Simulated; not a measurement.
Method: DFT PBE, scalar-relativistic, plane waves, PAW. All cells share a 420 eV cutoff and Γ-centred k meshes spaced at most 0.3 Å⁻¹ (0.19 for metals, 2π included).

These are static lattice energies at zero pressure. Larger cells and other orderings weren't all tried, so the list isn't exhaustive. For metals, differences of a few meV/atom aren't resolved. No run is spin-polarised.

Task: Which is lower for AgB₂, the AlB2 or the CaC2 structure, and by how much?

Result: The AlB2 structure, by 651 meV/atom. It takes 10.7 Å³/atom against 11.4.

Time and hardware: 6 of the runs behind this (PBE cell relaxation) took 13 to 79 s of wall time each (median 35 s), on 1 to 2 threads of various Arm Neoverse and Intel Xeon processors (where recorded). Some shared hosts; development build.
